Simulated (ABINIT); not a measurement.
Crystal: CeO2.

```xyz
3
Lattice="0.0000 2.7037 2.7037 2.7037 0.0000 2.7037 2.7037 2.7037 0.0000" Properties=species:S:1:pos:R:3 pbc="T T T"
Ce    0.0000    0.0000    0.0000
O     4.0555    4.0555    4.0555
O     1.3518    1.3518    1.3518
```

Base run:

- Program: ABINIT 10.8.3 (patched build)
- Functional: PBE
- Potentials or basis: JTH PAW PBE v2.0
- Cutoff: 626 eV
- k mesh: 9 × 9 × 9
- Occupations: fermi-dirac, width 0.05 eV
- Spin: collinear spin, ferromagnetic start
- Starting moments: [1.0, 0.0, 0.0] μB

Its results: band gap on the k mesh 2.02 eV, indirect (least direct gap 2.08 eV); pressure 9.0 GPa; net moment 0.00 μB per cell.

Problem. The run is repeated on the same cell with these changes: functional from PBE to LDA; potentials or basis from JTH PAW PBE v2.0 to JTH PAW LDA v2.0. What comes out?

Solution. Band gap on the k mesh 1.98 eV, indirect (least direct gap 2.04 eV); pressure -2.0 GPa; net moment 0.00 μB per cell.

Caveats: the magnetic or orbital state may not be the lowest; small starting moments can end in a higher magnetic state in this program; spin-orbit coupling is left out, which moves the levels of the heavy elements; without U or exact exchange the f levels are misplaced, which can shift volumes.

A k mesh can miss the band edges.

Wall times with 3 atoms in the input: LDA band structure, 88 s; PBE band structure, 96 s. They ran on 4 MPI ranks of Intel Xeon Platinum 8488C (Sapphire Rapids). Launch command: `mpirun --bind-to none -np 4 abinit run.abi > log 2>&1`. Each time covers all that its run computed. The hosts were shared with other jobs.
